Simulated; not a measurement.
## Field gradients at the nuclei in BaH2

The cell is a COD entry, ions relaxed with PBE at fixed cell.

Space group Pnma (No. 62); a = 6.7920, b = 4.1680, c = 7.8580 Å.

| site | Wyckoff | site symmetry | x | y | z |
| --- | --- | --- | --- | --- | --- |
| Ba | 4c | .m. | 0.2606 | 0.2500 | 0.8882 |
| H5 | 4c | .m. | 0.0279 | 0.2500 | 0.1812 |
| H9 | 4c | .m. | 0.6459 | 0.2500 | 0.9282 |

One atom of each set is listed.

All values are calculated (DFT, r2SCAN, plane waves and PAW, scalar-relativistic, 500 eV cutoff, Γ-centred 4×7×4 k-points, Fermi–Dirac smearing 0.02 eV), not measured.

C_Q = eQV_zz/h, which is 24.18 MHz for Q = 1 b and V_zz = 10²¹ V/m²; η = (V_xx − V_yy)/V_zz.

¹³⁵Ba: I = 3/2, Q = 153.0 mb; 2H: I = 1, Q = 2.858 mb. Q values from Pyykkö, Mol. Phys. 116, 1328 (2018).

(1) Give the quadrupolar parameters of the distinct sites.

Results:

(1) 

```json
{"site": "Ba", "atoms": "4", "first shell": "9 H at 2.60–3.01 Å", "V_zz (10²¹ V/m²)": "5.31", "η": "0.77", "C_Q (MHz)": "19.6"}
{"site": "H5", "atoms": "4", "first shell": "5 Ba at 2.79–3.01 Å", "V_zz (10²¹ V/m²)": "-0.026", "η": "0.38", "C_Q (MHz)": "-0.002"}
{"site": "H9", "atoms": "4", "first shell": "4 Ba at 2.60–2.64 Å", "V_zz (10²¹ V/m²)": "0.057", "η": "0.57", "C_Q (MHz)": "0.004"}
```

Without spin–orbit coupling (the program notes it for Ba) the gradients can shift by some per cent, and by up to a factor of two, as the program warns.

Hardware: 1 thread of Arm Neoverse N1 (aarch64; 8 cores open to the job, memory cap 2.5 GiB, no GPU), a shared host with a load of 0.5 a core. Wall time 93 s, CPU time 93 s, peak memory 0.95 GiB.
